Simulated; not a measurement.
# CrB2 (P6/mmm): how the settings move a single-point run, part 2 of 2

How sensitive is a single-point run of CrB2 (P6/mmm) to its settings? A reference run comes first, then two runs with altered input.

Reference level DFT PBE, scalar-relativistic, plane waves, PAW.

## 4. Changing settings: symmetry.detect false, ecutwfc 25.7 Ry

Contents of input.yaml:

```yaml
crystal:
  lattice:
    - [2.970000272805, 0.0, 0.0]
    - [-1.485000136402, 2.572095685496, 0.0]
    - [0.0, 0.0, 3.0699982452]
  atoms:
    - { symbol: Cr, position: [0.0, 0.0, 0.0], spin: 2.0 }
    - { symbol: B, position: [0.3333333333333, 0.6666666666667, 0.5] }
    - { symbol: B, position: [0.6666666666667, 0.3333333333333, 0.5] }
  symmetry: { detect: false }
basis:
  ecutwfc: "25.7 Ry"
  ecutrho_ratio: 4
kpoints:
  mp_grid: { grid: [14, 14, 12] }
hamiltonian:
  xc: pbe
scf:
  occupations: { method: gaussian, width: 0.05 }
output:
  forces: true
  stress: true
  write_density: true
  write_potential: true
  elf: true
  volumetric_format: npy
magnetization:
  spin_polarized: true
```

Command:

```sh
$ dft run input.yaml --threads 4 --pin off --max-ram 9216MiB --backend cpu --events-out ev --progress --plain --runs-dir out
```

Output:

```text
Warning: basis.ecutwfc = 349.6663132609458 eV is below the records' recommended 420 eV, and the density's cutoff is lower with it unless basis.ecutrho_ratio is high enough to keep the records' density cutoff: compare with a run at a higher cutoff
Warning: basis.ecutrho_ratio = 4 (ecutrho = 1398.6652530437832 eV) is below the records' recommended 1680 eV
Warning: RAYON_NUM_THREADS=4 ignored (pool sized by the plan → 4); use --threads N
Engine: dft, x86_64-unknown-linux-gnu
Pseudopotentials: kind: paw
Pseudopotential: Cr, paw, valence charge 14, recommended cutoff 420 eV (normal), Cr.paw
Pseudopotential: B, paw, valence charge 3, recommended cutoff 420 eV (normal), B.paw
Functional definition: PBE
  parameter kappa = 0.804
  parameter beta = 0.06672455060314922
  exchange = pbe_x(kappa = kappa, mu = beta*pi^2/3)
  correlation = pbe_c(beta = beta)
Crystal: 3 atoms, lattice volume = 23.452 Å³
Basis set: ecut = 349.6663132609458 eV, 363 PW (Γ), exchange–correlation on 40×40×40 points (8 copies of the dense FFT grid, shifted against one another)
Bands: 15, of which v1, the nominal top of the filled ones, is band 10 counted from 1 (9 counted from 0)
Symmetry: 1 space group operations
k-points: 1180 of 2352 (time reversal used)
Non-local potential: Cr, projectors of the file, l = 0: 3, l = 1: 2, l = 2: 3, l = 3: 1
Non-local potential: B, projectors of the file, l = 0: 2, l = 1: 2, l = 2: 1
PAW form: soft (Blöchl's): semilocal exchange-correlation on the pseudo side does not see the compensation charge
PAW one-centre angular grid: Cr, 590 points (default); XC on 64 Gauss nodes
PAW one-centre angular grid: B, 110 points (default); XC on 64 Gauss nodes
Initial density: superposition of atomic densities (chi_scale 0.1, normalization cell)
Starting moments: Σ|m| = 2 μB on 1 of 3 sites
Initial wavefunctions: pseudopotential atomic-orbital guess
Functional: x = pbe(κ = 0.804, μ = 0.2195149727645171), c = pbe(β = 0.06672455060314922)
SCF iter   1: F=—  HF=-3695.779115 eV  |F-HF|=—  |Δ(HF+E_count)|=         —  Δρ=2.17e-1 (↑2.17e-1 ↓7.15e-2)  dr2=2.24e1  dr2_m=1.65e0  M=0.394 μB ∫|m|=0.428 μB  β_m=0.30  ethr=3.10e-3  ⟨swp⟩=3.8  Hψ=154658  notcnv=0
Mixer restart at iter 1: flushing history
preconditioner: auto → none  [metal: Δε(μ)=0.005 eV  Ē_g=10.077 eV  σ=0.050 eV  W_gap=0.05  n_scr=8 (ndim 8)  ℏωp=26.6 eV  f_vac=0.000  D(μ)=1.98/eV (n_scr^D=20)  sad-step TF]
SCF iter   2: F=—  HF=-3691.966457 eV  |F-HF|=—  |Δ(HF+E_count)|=    3.81e0  Δρ=9.87e-2 (↑9.87e-2 ↓3.98e-2)  dr2=5.67e0  dr2_m=4.04e-1  M=0.665 μB ∫|m|=0.678 μB  β_m=0.42  ethr=3.10e-3  ⟨swp⟩=3.0  Hψ=94440  notcnv=0  defer=1619
SCF iter   3: F=—  HF=-3690.186809 eV  |F-HF|=—  |Δ(HF+E_count)|=    1.78e0  Δρ=5.03e-2 (↑5.03e-2 ↓1.80e-2)  dr2=2.08e-1  dr2_m=1.93e-1  M=1.267 μB ∫|m|=1.337 μB  β_m=0.51  ethr=3.10e-3  ⟨swp⟩=2.7  Hψ=81220  notcnv=0  defer=1469
SCF iter   4: F=—  HF=-3690.422812 eV  |F-HF|=—  |Δ(HF+E_count)|=   2.36e-1  Δρ=3.02e-2 (↑3.02e-2 ↓6.67e-3)  dr2=2.28e-1  dr2_m=4.38e-2  M=1.315 μB ∫|m|=1.416 μB  β_m=0.54  ethr=1.04e-3  ⟨swp⟩=2.7  Hψ=84421  notcnv=0  defer=1382
SCF iter   5: F=—  HF=-3690.527895 eV  |F-HF|=—  |Δ(HF+E_count)|=   1.05e-1  Δρ=4.92e-3 (↑4.92e-3 ↓4.00e-3)  dr2=1.06e-2  dr2_m=1.68e-3  M=1.257 μB ∫|m|=1.353 μB  β_m=0.77  ethr=1.04e-3  ⟨swp⟩=3.0  Hψ=65783  notcnv=0  defer=1382
SCF iter   6: F=—  HF=-3690.546155 eV  |F-HF|=—  |Δ(HF+E_count)|=   1.83e-2  Δρ=2.06e-3 (↑1.43e-3 ↓2.06e-3)  dr2=5.95e-4  dr2_m=5.05e-4  M=1.221 μB ∫|m|=1.311 μB  β_m=0.72  ethr=5.29e-5  ⟨swp⟩=2.5  Hψ=83049  notcnv=0  defer=1391
SCF iter   7: F=—  HF=-3690.546100 eV  |F-HF|=—  |Δ(HF+E_count)|=   5.50e-5  Δρ=1.60e-3 (↑1.60e-3 ↓1.50e-3)  dr2=1.42e-5  dr2_m=5.03e-4  M=1.207 μB ∫|m|=1.293 μB  β_m=0.86  ethr=2.97e-6  ⟨swp⟩=2.3  Hψ=53474  notcnv=0  defer=1389
SCF iter   8: F=—  HF=-3690.546062 eV  |F-HF|=—  |Δ(HF+E_count)|=   3.75e-5  Δρ=5.97e-4 (↑2.99e-4 ↓5.97e-4)  dr2=2.66e-5  dr2_m=4.14e-5  M=1.198 μB ∫|m|=1.281 μB  β_m=0.89  ethr=7.08e-8  ⟨swp⟩=2.2  Hψ=57171  notcnv=0  defer=1389
SCF iter   9: F=—  HF=-3690.546075 eV  |F-HF|=—  |Δ(HF+E_count)|=   1.23e-5  Δρ=2.03e-4 (↑7.08e-5 ↓2.03e-4)  dr2=5.56e-6  dr2_m=3.66e-6  M=1.194 μB ∫|m|=1.276 μB  β_m=0.94  ethr=7.08e-8  ⟨swp⟩=1.5  Hψ=42939  notcnv=0  defer=1389
SCF iter  10: F=—  HF=-3690.546075 eV  |F-HF|=—  |Δ(HF+E_count)|=   3.29e-7  Δρ=3.17e-5 (↑3.17e-5 ↓6.08e-6)  dr2=1.66e-7  dr2_m=6.84e-8  M=1.193 μB ∫|m|=1.274 μB  β_m=0.89  ethr=2.78e-8  ⟨swp⟩=1.8  Hψ=45578  notcnv=0  defer=1389
SCF iter  11: F=—  HF=-3690.546075 eV  |F-HF|=—  |Δ(HF+E_count)|=   4.02e-8  Δρ=7.90e-6 (↑7.90e-6 ↓2.34e-6)  dr2=2.36e-8  dr2_m=2.02e-9  M=1.193 μB ∫|m|=1.274 μB  β_m=0.83  ethr=8.29e-10  ⟨swp⟩=2.4  Hψ=54900  notcnv=0  defer=1389
SCF iter  12: F=-3690.546075 eV  HF=-3690.546075 eV  |F-HF|=7.20e-9  |Δ(HF+E_count)|=   2.72e-9  Δρ=3.71e-6 (↑3.71e-6 ↓1.66e-6)  dr2=7.91e-9  dr2_m=2.47e-10  M=1.193 μB ∫|m|=1.274 μB  ethr=1.18e-10  ⟨swp⟩=7.1  Hψ=179431  notcnv=0
SCF 1 converged in 12 iterations: F = -3690.546075 eV  dr2 = 7.91e-9
SCF converged after 12 iterations
Magnetization: 1.1930 μB (10.5965 up, 9.4035 down)
Absolute magnetization: 1.2744 μB (∫|ρ↑−ρ↓|, with the PAW one-centre terms)
Spin contamination: 0.0158 ħ² per cell (⟨S²⟩ above its minimum at these occupations)
Per-site moments (μB) at R_I (Å): [(1.1264038180408298, 0.9493347489720582), (-0.011267058822267447, 0.7073263135113292), (-0.011267067233590227, 0.7073263135113292)]
Free energy (F): -3690.546075 eV
Harris-Foulkes:  -3690.546075 eV  (|F-HF|=7.20e-9)
Internal energy: -3690.543551 eV  (E = F + TS)
E sigma→0 (E₀):  -3690.544813 eV
Entropy (-TS):   -0.002524 eV (-0.841 meV/atom)
Fermi energy:    16.468785 eV
--- Per-component energies (eV) ---
  E_band       = -139.055182
  E_kinetic    = 445.470413
  E_local      = -1464.427632  (includes V_loc(G=0)·N_el)
  E_nonlocal   = 102.489998
  E_hartree    = 640.678670
  E_xc         = -205.754041
  E_vxc        = -256.900696  (∫ρ·V_xc dr)
  E_paw        = -1353.648157  (= ΣΔE_a)
  E_vpaw       = -247.041663  (= ΣTr[D̂ρ^β])
  E_aug_tail   = 0.001168  (compensation charges beyond the density's cutoff)
  E_ewald      = -1855.353970
  E_smearing   = -0.002524  (= −TS)
  E_closure    = -0.000000  (closes the sum)
  Σ components = -3690.546075   (vs F -3690.546075, Δ=0.00e0)
--- Forces (eV/Å), atoms counted from 1 ---
  atom   1  Cr     0.00000000     0.00000000     0.00000001
  atom   2  B      0.00000125    -0.00000104     0.00000010
  atom   3  B     -0.00000125     0.00000103     0.00000013
  max |Σ_I F_I| component: 2.43e-7 eV/Å
--- Stress (GPa, compression-positive) ---
       -3.743077       0.000021      -0.000006
        0.000021      -3.743014      -0.000004
       -0.000005      -0.000003      -6.402211
  P = ⅓ Tr σ = -4.6294 GPa (-46.294 kbar)
--- Band table (eV; the first three rows and the last of 2360) ---
  k-point 0 ↑: bands = ["-56.1494", "-27.5541", "-27.4142", "-27.4142", "1.7357", "12.6375", "12.6375", "12.7594", "13.6907", "16.0649", "16.0649", "18.5566", "18.5566", "21.7268", "21.7268"]
  k-point 1 ↑: bands = ["-56.1488", "-27.5603", "-27.4135", "-27.4135", "1.8318", "12.1412", "12.7134", "12.7134", "14.0950", "15.9187", "15.9187", "18.4231", "18.4231", "21.9996", "21.9996"]
  k-point 2 ↑: bands = ["-56.1477", "-27.5782", "-27.4123", "-27.4123", "2.1119", "11.0584", "12.9373", "12.9373", "14.6204", "15.5574", "15.5574", "18.0317", "18.0317", "22.7166", "22.7166"]
  k-point 1179 ↓: bands = ["-54.8417", "-26.3918", "-26.2595", "-26.2301", "6.1814", "8.0532", "11.0876", "11.8924", "12.0815", "17.7600", "18.0979", "19.4336", "19.6490", "20.5697", "21.8944"]
```

Wall time 13 s (4 threads of AMD EPYC 9R45 (Zen 5), shared host); peak memory 1.1 GiB.

Changing the use of symmetry and cutoff moves the energy by +14.7 meV/atom. The lower cutoff gives the higher energy: the smaller basis describes the state less well. The log warns that the cutoff is under what these potentials recommend, so the shift is basis error. The variant is not converged in its settings.

## 5. Comparison

This closing draws on all 2 parts.

| run | ending | energy change | pressure (GPa) | gap (eV) | abs. moment (μB) | force (eV/Å) | cycles | time |
| --- | --- | --- | --- | --- | --- | --- | --- | --- |
| reference | converged | 0 | -4.7 | 0.00 | 1.29 | 0.00 | 13 | 1.6 s |
| 1: accuracy low | converged | 0.0 meV/atom | -4.7 | 0.00 | 1.29 | 0.00 | 13 | 1.7 s |
| 2: symmetry.detect false, ecutwfc 25.7 Ry | converged | +14.7 meV/atom | -4.6 | 0.00 | 1.27 | 0.00 | 12 | 13 s |

Times don't compare one to one where runs were asked for different outputs or read a saved state (see the inputs); cycles may leave out searches for a lower state.

Residual by cycle in the longest SCF loop of each run; runs are numbered as in the table. The quantity is the density residual dr2, in eV.

| cycle | reference | run 1 | run 2 |
| --- | --- | --- | --- |
| 1 | 22.4 | 22.4 | 22.4 |
| 2 | 5.72 | 5.72 | 5.67 |
| 3 | 0.204 | 0.204 | 0.208 |
| 4 | 0.253 | 0.253 | 0.228 |
| 5 | 0.0123 | 0.0123 | 0.0106 |
| 6 | 9.8e-4 | 9.8e-4 | 6.0e-4 |
| 8 | 8.9e-6 | 8.9e-6 | 2.7e-5 |
| 9 | 1.3e-5 | 1.3e-5 | 5.6e-6 |
| 10 | 4.9e-7 | 4.9e-7 | 1.7e-7 |
| 11 | 1.2e-7 | 1.2e-7 | 2.4e-8 |
| 12 | 3.1e-8 | 3.1e-8 | 7.9e-9 |
| 13 | 2.0e-10 | 2.0e-10 | - |

**Reading.** Of the converged runs whose energies compare with the reference's, «symmetry.detect false, ecutwfc 25.7 Ry» moves the energy most (+14.7 meV/atom) and «accuracy low» least (0.0 meV/atom). Run 2 ran under the cutoff that the potentials recommend, as the log warns, so basis error is mixed into its values. Of the variants the dearest is «symmetry.detect false, ecutwfc 25.7 Ry» (13 s), the cheapest «accuracy low» (1.7 s), on a shared host.
